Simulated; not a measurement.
# CsBr: input, output and frames of a trajectory

The calculation used DFT PBE, scalar-relativistic, plane waves, PAW. The runs took a 420 eV cutoff, a Γ-centred 1×1×1 mesh and Fermi–Dirac smearing (0.039 eV). The mesh is coarse. No spin polarisation.

16 atoms, starting at 1.01 times the perfect crystal's volume (space group Pm-3m, the cell as given, not relaxed at this level); Langevin thermostat at 450 K (friction 0.005 fs⁻¹), fixed cell; 104 steps of 6 fs. The run is short and not equilibrated. The time step is on the long side.

The calculation finished and met its thresholds.

Command:
```bash
dft run input.yaml --threads 4 --pin off --max-ram 5120MiB --backend cpu --events-out ev --progress --plain --runs-dir out
```

Input:
```yaml
crystal:
  lattice:
    - [0.0, 8.6004786145, 0.0]
    - [0.0, 0.0, 8.6004786145]
    - [8.6004786145, 0.0, 0.0]
  atoms:
    - { symbol: Cs, position: [0.0, 0.0, 0.0] }
    - { symbol: Cs, position: [0.0, 0.5, 0.0] }
    - { symbol: Cs, position: [0.5, 0.0, 0.0] }
    - { symbol: Cs, position: [0.5, 0.5, 0.0] }
    - { symbol: Cs, position: [0.0, 0.0, 0.5] }
    - { symbol: Cs, position: [0.0, 0.5, 0.5] }
    - { symbol: Cs, position: [0.5, 0.0, 0.5] }
    - { symbol: Cs, position: [0.5, 0.5, 0.5] }
    - { symbol: Br, position: [0.25, 0.25, 0.25] }
    - { symbol: Br, position: [0.25, 0.75, 0.25] }
    - { symbol: Br, position: [0.75, 0.25, 0.25] }
    - { symbol: Br, position: [0.75, 0.75, 0.25] }
    - { symbol: Br, position: [0.25, 0.25, 0.75] }
    - { symbol: Br, position: [0.25, 0.75, 0.75] }
    - { symbol: Br, position: [0.75, 0.25, 0.75] }
    - { symbol: Br, position: [0.75, 0.75, 0.75] }
basis:
  ecutwfc: 420
kpoints:
  mp_grid: { grid: [1, 1, 1], shift: [0.0, 0.0, 0.0] }
hamiltonian:
  xc: pbe
scf:
  occupations: { method: fermi_dirac, width: 0.0388 }
  lower_state_search: "off"
  convergence: { dr2_threshold: 1.0e-07 }
output:
  forces: true
  stress: true
md:
  timestep: 6.0
  n_steps: 104
  ensemble: nvt_langevin
  temperature: 450.0
  initial_velocities: maxwell_boltzmann
  seed: 79269
  friction: 0.005
```

Output (its end):
```
...
SCF 105 converged in 5 iterations: F = -67657.651099 eV  dr2 = 6.48e-8
md step   104: t =   624.00 fs T =   452.5 K  F+E_penalty+E_count = -67657.65109900 eV  E_kin = 0.935940 eV  P_inst = 2.8709 GPa (5 SCF iters)
SCF converged after 5 iterations
Free energy (F): -67657.651099 eV
Harris-Foulkes:  -67657.651099 eV  (|F-HF|=4.34e-8)
Internal energy: -67657.651099 eV  (E = F + TS)
E sigma→0 (E₀):  -67657.651099 eV
Fermi energy:    5.319247 eV
--- Per-component energies (eV) ---
  E_band       = -460.837554
  E_kinetic    = 2227.390659
  E_local      = -3484.947567  (includes V_loc(G=0)·N_el)
  E_nonlocal   = 804.186539
  E_hartree    = 1054.832991
  E_xc         = -3525.140983
  E_vxc        = -1859.109818  (∫ρ·V_xc dr)
  E_paw        = -58506.328851  (= ΣΔE_a)
  E_vpaw       = -258.022969  (= ΣTr[D̂ρ^β])
  E_aug_tail   = -0.000013  (compensation charges beyond the density's cutoff)
  E_ewald      = -6227.643873
  E_smearing   = -0.000000  (= −TS)
  E_closure    = -0.000000  (closes the sum)
  Σ components = -67657.651099   (vs F -67657.651099, Δ=0.00e0)
--- Forces (eV/Å), atoms counted from 1 ---
  atom   1  Cs    -0.47708273     0.30846355     0.01504129
  atom   2  Cs     0.26776189    -0.04686900    -0.37566221
  atom   3  Cs     0.01237102    -0.06864979     0.06033797
  atom   4  Cs    -0.33075213    -0.22552048    -0.09118143
  atom   5  Cs    -0.14108737    -0.23799202     0.37774583
  atom   6  Cs    -0.19764414     0.08136451    -0.10055964
  atom   7  Cs     0.27105985     0.12785838     0.32789063
  atom   8  Cs     0.08163603    -0.02226136     0.12664421
  atom   9  Br    -0.08090446     0.29279013    -0.23190455
  atom  10  Br    -0.25913807     0.31725929     0.20844785
  atom  11  Br     0.16627692    -0.40572404    -0.04355452
  atom  12  Br     0.42546306    -0.32460443     0.13027327
  atom  13  Br     0.14753909    -0.08211740    -0.08970745
  atom  14  Br     0.05211712     0.50535962     0.13860275
  atom  15  Br     0.24808748    -0.29802945    -0.34813957
  atom  16  Br    -0.18563503     0.07875526    -0.10428901
  max |Σ_I F_I| component: 8.28e-5 eV/Å
--- Stress (GPa, compression-positive) ---
        2.684663      -0.178746      -0.253264
       -0.178746       2.769379       0.341522
       -0.253264       0.341522       2.687135
  P = ⅓ Tr σ = 2.7137 GPa (27.137 kbar)
--- MD trajectory: 104 steps, t = 0.0 → 624.0 fs ---
  final state: T = 452.5 K   F+E_penalty+E_count = -67657.65109900 eV   E_kin = 0.935940 eV
```

Frames along the run (Å, eV/Å; dE is the potential energy from the first frame):

```xyz
16
Lattice="0.000 8.600 0.000 0.000 0.000 8.600 8.600 0.000 0.000" Properties=species:S:1:pos:R:3:forces:R:3 pbc="T T T" time_fs=0.00 dE_eV=0.0000 T_K=422
Cs    0.000    0.000    0.000    0.000    0.000    0.000
Cs    0.000    0.000    4.300    0.000    0.000    0.000
Cs    0.000    4.300    0.000    0.000    0.000    0.000
Cs    0.000    4.300    4.300    0.000    0.000    0.000
Cs    4.300    0.000    0.000    0.000    0.000    0.000
Cs    4.300    0.000    4.300    0.000    0.000    0.000
Cs    4.300    4.300    0.000    0.000    0.000    0.000
Cs    4.300    4.300    4.300    0.000    0.000    0.000
Br    2.150    2.150    2.150    0.000    0.000    0.000
Br    2.150    2.150    6.450    0.000    0.000    0.000
Br    2.150    6.450    2.150    0.000    0.000    0.000
Br    2.150    6.450    6.450    0.000    0.000    0.000
Br    6.450    2.150    2.150    0.000    0.000    0.000
Br    6.450    2.150    6.450    0.000    0.000    0.000
Br    6.450    6.450    2.150    0.000    0.000    0.000
Br    6.450    6.450    6.450    0.000    0.000    0.000
16
Lattice="0.000 8.600 0.000 0.000 0.000 8.600 8.600 0.000 0.000" Properties=species:S:1:pos:R:3:forces:R:3 pbc="T T T" time_fs=48.00 dE_eV=0.1791 T_K=352
Cs    0.063   -0.064   -0.001   -0.125    0.189    0.103
Cs    0.032   -0.069    4.364   -0.032    0.047   -0.066
Cs   -0.115    4.384    0.027    0.091   -0.166   -0.046
Cs    0.019    4.266    4.265    0.037    0.062    0.060
Cs    4.291   -0.016    0.030    0.058    0.040   -0.045
Cs    4.263   -0.004    4.241    0.038   -0.017    0.052
Cs    4.328    4.274   -0.079    0.018   -0.079    0.001
Cs    4.292    4.219    4.296    0.046    0.035    0.018
Br    2.088    2.142    2.114    0.093   -0.197    0.047
Br    2.144    2.193    6.469    0.091   -0.088   -0.063
Br    2.326    6.145    2.064   -0.059    0.304    0.196
Br    2.013    6.465    6.673    0.208    0.032   -0.288
Br    6.546    2.278    2.202   -0.184   -0.191   -0.020
Br    6.568    2.244    6.381   -0.092   -0.210    0.042
Br    6.504    6.476    2.102   -0.039    0.143    0.118
Br    6.458    6.457    6.461   -0.150    0.095   -0.108
16
Lattice="0.000 8.600 0.000 0.000 0.000 8.600 8.600 0.000 0.000" Properties=species:S:1:pos:R:3:forces:R:3 pbc="T T T" time_fs=96.00 dE_eV=0.4333 T_K=276
Cs    0.068   -0.122    0.097   -0.161    0.221    0.042
Cs    0.045   -0.146    4.451   -0.044    0.111   -0.092
Cs   -0.247    4.392    0.022    0.210   -0.158   -0.023
Cs    0.068    4.200    4.265    0.107    0.174    0.085
Cs    4.265    0.014    0.036    0.080   -0.088   -0.101
Cs    4.279    0.015    4.187    0.038   -0.071    0.076
Cs    4.329    4.152   -0.131    0.052   -0.060   -0.090
Cs    4.316    4.149    4.308    0.022    0.124    0.021
Br    2.013    2.050    2.071    0.182   -0.191    0.077
Br    2.140    2.144    6.415    0.141   -0.116   -0.028
Br    2.499    5.969    1.916   -0.202    0.450    0.375
Br    1.864    6.402    6.709    0.379    0.035   -0.334
Br    6.606    2.370    2.280   -0.349   -0.336   -0.098
Br    6.597    2.278    6.395   -0.093   -0.323    0.035
Br    6.553    6.528    2.157   -0.060    0.149    0.091
Br    6.451    6.477    6.403   -0.300    0.080   -0.037
16
Lattice="0.000 8.600 0.000 0.000 0.000 8.600 8.600 0.000 0.000" Properties=species:S:1:pos:R:3:forces:R:3 pbc="T T T" time_fs=144.00 dE_eV=0.4865 T_K=326
Cs    0.060   -0.171    0.104   -0.190    0.058   -0.015
Cs    0.037   -0.252    4.542    0.077    0.228   -0.210
Cs   -0.340    4.304   -0.065    0.325    0.052    0.118
Cs    0.075    4.108    4.280    0.162    0.207    0.020
Cs    4.268    0.068   -0.007    0.133   -0.297   -0.124
Cs    4.304    0.051    4.113   -0.017   -0.129    0.113
Cs    4.369    4.036   -0.141   -0.178    0.144    0.033
Cs    4.307    4.128    4.368   -0.001    0.225   -0.024
Br    2.034    1.818    1.983    0.080    0.174    0.190
Br    2.158    2.051    6.349    0.122   -0.001    0.044
Br    2.549    5.985    1.930   -0.152    0.191    0.224
Br    1.829    6.318    6.644    0.359   -0.084   -0.139
Br    6.564    2.400    2.334   -0.321   -0.267   -0.209
Br    6.592    2.151    6.435   -0.081   -0.207   -0.002
Br    6.590    6.654    2.320    0.009   -0.102   -0.178
Br    6.374    6.566    6.361   -0.327   -0.189    0.159
16
Lattice="0.000 8.600 0.000 0.000 0.000 8.600 8.600 0.000 0.000" Properties=species:S:1:pos:R:3:forces:R:3 pbc="T T T" time_fs=192.00 dE_eV=0.6245 T_K=258
Cs    0.037   -0.200    0.104   -0.145   -0.040   -0.083
Cs    0.117   -0.255    4.520    0.038    0.180   -0.095
Cs   -0.379    4.248   -0.107    0.400    0.124    0.174
Cs    0.059    4.076    4.298    0.103    0.163   -0.067
Cs    4.275    0.108   -0.027    0.181   -0.515   -0.124
Cs    4.327    0.051    4.122   -0.049   -0.155    0.148
Cs    4.447    3.956   -0.232   -0.456    0.398    0.300
Cs    4.314    4.179    4.434    0.032    0.236   -0.184
Br    2.125    1.620    1.982   -0.209    0.423    0.194
Br    2.255    2.024    6.238   -0.073    0.058    0.195
Br    2.500    5.948    1.993   -0.098   -0.004    0.041
Br    1.860    6.240    6.557    0.184   -0.089    0.048
Br    6.482    2.325    2.367   -0.131   -0.040   -0.258
Br    6.500    1.996    6.513    0.202   -0.100   -0.123
Br    6.601    6.774    2.438    0.076   -0.344   -0.391
Br    6.232    6.583    6.366   -0.056   -0.293    0.225
16
Lattice="0.000 8.600 0.000 0.000 0.000 8.600 8.600 0.000 0.000" Properties=species:S:1:pos:R:3:forces:R:3 pbc="T T T" time_fs=240.00 dE_eV=0.7149 T_K=294
Cs    0.002   -0.237    0.112   -0.004    0.052   -0.118
Cs    0.195   -0.225    4.505   -0.015    0.076   -0.011
Cs   -0.422    4.303   -0.139    0.352   -0.076    0.249
Cs    0.040    4.047    4.315    0.006    0.069   -0.168
Cs    4.389    0.135   -0.030   -0.078   -0.464    0.078
Cs    4.349    0.006    4.171   -0.056   -0.135    0.036
Cs    4.436    4.021   -0.236   -0.489    0.167    0.284
Cs    4.273    4.271    4.451    0.123    0.069   -0.284
Br    2.125    1.543    2.001   -0.190    0.335    0.075
Br    2.352    1.959    6.082   -0.172    0.188    0.432
Br    2.408    5.862    2.017   -0.114    0.023    0.000
Br    1.831    6.127    6.554    0.142    0.013    0.030
Br    6.430    2.243    2.285   -0.061    0.164   -0.157
Br    6.428    1.827    6.493    0.381    0.182   -0.125
Br    6.630    6.867    2.489    0.061   -0.546   -0.404
Br    6.129    6.433    6.489    0.115   -0.119    0.083
16
Lattice="0.000 8.600 0.000 0.000 0.000 8.600 8.600 0.000 0.000" Properties=species:S:1:pos:R:3:forces:R:3 pbc="T T T" time_fs=288.00 dE_eV=0.7559 T_K=269
Cs    0.035   -0.230    0.062   -0.100   -0.050   -0.178
Cs    0.245   -0.177    4.467    0.049   -0.041    0.049
Cs   -0.435    4.289   -0.168    0.324   -0.192    0.302
Cs    0.044    4.000    4.356   -0.110    0.085   -0.237
Cs    4.523    0.130    0.048   -0.160   -0.334   -0.007
Cs    4.400   -0.009    4.159   -0.171   -0.094    0.042
Cs    4.323    4.106   -0.203   -0.406   -0.105    0.162
Cs    4.197    4.330    4.399    0.221    0.051   -0.237
Br    2.029    1.507    1.960    0.073    0.330    0.101
Br    2.392    1.968    5.999   -0.080    0.169    0.559
Br    2.240    5.776    1.983   -0.073    0.111    0.040
Br    1.792    6.112    6.565    0.199    0.075   -0.066
Br    6.342    2.322    2.164   -0.047    0.142   -0.023
Br    6.490    1.688    6.337    0.231    0.303    0.082
Br    6.693    6.887    2.544   -0.011   -0.577   -0.492
Br    6.121    6.276    6.583    0.062    0.126   -0.096
16
Lattice="0.000 8.600 0.000 0.000 0.000 8.600 8.600 0.000 0.000" Properties=species:S:1:pos:R:3:forces:R:3 pbc="T T T" time_fs=336.00 dE_eV=0.6653 T_K=360
Cs    0.108   -0.222    0.031   -0.281   -0.225   -0.325
Cs    0.279   -0.172    4.456    0.015   -0.027    0.050
Cs   -0.374    4.242   -0.118    0.200   -0.110    0.118
Cs    0.037    3.946    4.367   -0.120    0.135   -0.171
Cs    4.649    0.054    0.151   -0.186   -0.214   -0.225
Cs    4.356   -0.055    4.126   -0.071   -0.052    0.112
Cs    4.166    4.156   -0.133   -0.159   -0.101   -0.116
Cs    4.164    4.344    4.358    0.258    0.036   -0.150
Br    1.906    1.567    1.906    0.330    0.364    0.214
Br    2.472    2.009    6.048   -0.136    0.005    0.480
Br    2.128    5.722    1.998   -0.083    0.302    0.093
Br    1.819    6.182    6.529    0.180    0.020   -0.043
Br    6.207    2.460    2.068    0.016   -0.027    0.130
Br    6.545    1.717    6.214    0.080    0.096    0.220
Br    6.748    6.811    2.545   -0.086   -0.359   -0.455
Br    6.148    6.170    6.501    0.046    0.157    0.069
16
Lattice="0.000 8.600 0.000 0.000 0.000 8.600 8.600 0.000 0.000" Properties=species:S:1:pos:R:3:forces:R:3 pbc="T T T" time_fs=384.00 dE_eV=0.6294 T_K=472
Cs    0.115   -0.303    0.027   -0.015   -0.092   -0.231
Cs    0.274   -0.145    4.465   -0.062   -0.015   -0.135
Cs   -0.337    4.164   -0.002    0.145    0.018   -0.125
Cs    0.011    3.960    4.333   -0.002    0.158   -0.041
Cs    4.779   -0.078    0.217   -0.287   -0.036   -0.357
Cs    4.286   -0.043    4.061    0.125   -0.102    0.195
Cs    4.021    4.143   -0.075   -0.132    0.018   -0.280
Cs    4.201    4.321    4.334    0.076    0.032    0.042
Br    1.906    1.725    1.852    0.140    0.061    0.118
Br    2.521    1.957    6.135   -0.071    0.037    0.321
Br    2.020    5.730    2.116    0.105    0.437   -0.038
Br    1.887    6.278    6.417    0.114   -0.104    0.132
Br    6.049    2.586    2.066    0.182   -0.301    0.127
Br    6.740    1.841    6.215   -0.222   -0.148    0.316
Br    6.822    6.679    2.478   -0.230   -0.114   -0.220
Br    6.100    6.158    6.476    0.134    0.153    0.176
16
Lattice="0.000 8.600 0.000 0.000 0.000 8.600 8.600 0.000 0.000" Properties=species:S:1:pos:R:3:forces:R:3 pbc="T T T" time_fs=432.00 dE_eV=0.7644 T_K=431
Cs    0.072   -0.401   -0.038    0.275    0.131   -0.050
Cs    0.220   -0.152    4.487   -0.005   -0.047   -0.273
Cs   -0.315    4.055    0.129    0.094    0.041   -0.200
Cs   -0.020    4.057    4.299    0.078    0.035    0.094
Cs    4.822   -0.247    0.237   -0.436    0.202   -0.359
Cs    4.298   -0.097    4.019    0.066   -0.069    0.259
Cs    3.875    4.135   -0.106   -0.029    0.004   -0.188
Cs    4.266    4.296    4.298   -0.293    0.143    0.249
Br    2.029    1.821    1.883   -0.191   -0.221    0.036
Br    2.555    1.855    6.185    0.027    0.091    0.154
Br    1.898    5.854    2.147    0.426    0.376   -0.050
Br    2.033    6.353    6.397    0.004   -0.104    0.083
Br    5.911    2.628    2.108    0.414   -0.535   -0.130
Br    6.937    1.920    6.317   -0.395   -0.186    0.283
Br    6.838    6.551    2.381   -0.293    0.030   -0.003
Br    6.091    6.145    6.504    0.259    0.110    0.092
16
Lattice="0.000 8.600 0.000 0.000 0.000 8.600 8.600 0.000 0.000" Properties=species:S:1:pos:R:3:forces:R:3 pbc="T T T" time_fs=480.00 dE_eV=0.8062 T_K=416
Cs    0.125   -0.466   -0.092    0.184    0.142    0.130
Cs    0.123   -0.116    4.497    0.080   -0.118   -0.306
Cs   -0.245    3.893    0.184   -0.001    0.183   -0.070
Cs    0.058    4.147    4.327   -0.077   -0.159    0.198
Cs    4.742   -0.363    0.184   -0.363    0.271   -0.218
Cs    4.350   -0.190    4.107    0.020    0.040    0.114
Cs    3.688    4.093   -0.191    0.397   -0.025    0.124
Cs    4.331    4.318    4.333   -0.239   -0.032    0.006
Br    2.156    1.935    1.952   -0.364   -0.424    0.182
Br    2.557    1.799    6.232   -0.052    0.006   -0.039
Br    1.836    5.948    2.123    0.530    0.349    0.045
Br    2.201    6.373    6.440   -0.164    0.120   -0.205
Br    5.881    2.563    2.048    0.332   -0.420    0.015
Br    6.956    1.867    6.536   -0.377   -0.138   -0.110
Br    6.776    6.456    2.302   -0.191    0.117    0.130
Br    6.213    6.047    6.578    0.284    0.088    0.003
16
Lattice="0.000 8.600 0.000 0.000 0.000 8.600 8.600 0.000 0.000" Properties=species:S:1:pos:R:3:forces:R:3 pbc="T T T" time_fs=528.00 dE_eV=0.8283 T_K=409
Cs    0.260   -0.541   -0.073   -0.195    0.285    0.243
Cs    0.031   -0.087    4.479    0.118   -0.033   -0.234
Cs   -0.210    3.733    0.230    0.046    0.397    0.048
Cs    0.193    4.221    4.365   -0.201   -0.194    0.159
Cs    4.644   -0.380    0.014   -0.151    0.215    0.094
Cs    4.414   -0.209    4.207    0.009    0.073   -0.070
Cs    3.611    4.058   -0.281    0.600   -0.010    0.422
Cs    4.340    4.357    4.280   -0.071   -0.064   -0.039
Br    2.192    1.909    2.055   -0.312   -0.273    0.181
Br    2.591    1.745    6.273   -0.229    0.026   -0.153
Br    1.887    6.069    2.106    0.461    0.070    0.152
Br    2.229    6.446    6.491   -0.016   -0.040   -0.498
Br    5.917    2.482    2.030    0.148   -0.295    0.182
Br    6.884    1.731    6.769   -0.301   -0.121   -0.417
Br    6.697    6.478    2.351   -0.059    0.037    0.045
Br    6.369    5.982    6.661    0.154   -0.075   -0.115
16
Lattice="0.000 8.600 0.000 0.000 0.000 8.600 8.600 0.000 0.000" Properties=species:S:1:pos:R:3:forces:R:3 pbc="T T T" time_fs=576.00 dE_eV=0.8503 T_K=415
Cs    0.348   -0.579   -0.008   -0.458    0.448    0.125
Cs   -0.088   -0.080    4.511    0.330   -0.057   -0.363
Cs   -0.186    3.710    0.292   -0.073    0.173   -0.047
Cs    0.299    4.275    4.408   -0.198   -0.148    0.027
Cs    4.582   -0.333   -0.075   -0.140    0.012    0.257
Cs    4.482   -0.190    4.271   -0.157    0.130   -0.051
Cs    3.686    4.040   -0.331    0.389    0.035    0.387
Cs    4.357    4.348    4.234   -0.034   -0.027    0.010
Br    2.132    1.796    2.182   -0.254    0.045   -0.012
Br    2.573    1.698    6.216   -0.316    0.340    0.081
Br    2.025    6.271    2.102    0.384   -0.421    0.277
Br    2.177    6.530    6.383    0.187   -0.359   -0.336
Br    5.898    2.369    2.046    0.182   -0.119    0.080
Br    6.790    1.517    6.777   -0.123    0.384   -0.096
Br    6.545    6.562    2.477    0.254   -0.270   -0.260
Br    6.490    5.905    6.737    0.027   -0.166   -0.080
16
Lattice="0.000 8.600 0.000 0.000 0.000 8.600 8.600 0.000 0.000" Properties=species:S:1:pos:R:3:forces:R:3 pbc="T T T" time_fs=624.00 dE_eV=0.8641 T_K=452
Cs    0.408   -0.589    0.102   -0.477    0.308    0.015
Cs   -0.148   -0.116    4.537    0.268   -0.047   -0.376
Cs   -0.183    3.756    0.290    0.012   -0.069    0.060
Cs    0.367    4.250    4.413   -0.331   -0.226   -0.091
Cs    4.499   -0.218   -0.118   -0.141   -0.238    0.378
Cs    4.480   -0.153    4.354   -0.198    0.081   -0.101
Cs    3.787    4.029   -0.335    0.271    0.128    0.328
Cs    4.336    4.333    4.207    0.082   -0.022    0.127
Br    1.987    1.573    2.367   -0.081    0.293   -0.232
Br    2.444    1.773    6.221   -0.259    0.317    0.208
Br    2.252    6.242    2.169    0.166   -0.406   -0.044
Br    2.042    6.541    6.223    0.425   -0.325    0.130
Br    5.912    2.318    2.111    0.148   -0.082   -0.090
Br    6.661    1.448    6.700    0.052    0.505    0.139
Br    6.509    6.590    2.499    0.248   -0.298   -0.348
Br    6.603    5.700    6.794   -0.186    0.079   -0.104
```

Wall-clock times with 16 atoms in the input: PBE single point, 0.92 s; PBE dynamics run, 56 s. They ran on 4 threads (processor not recorded). Each time covers all that its run computed. The program was a development build.
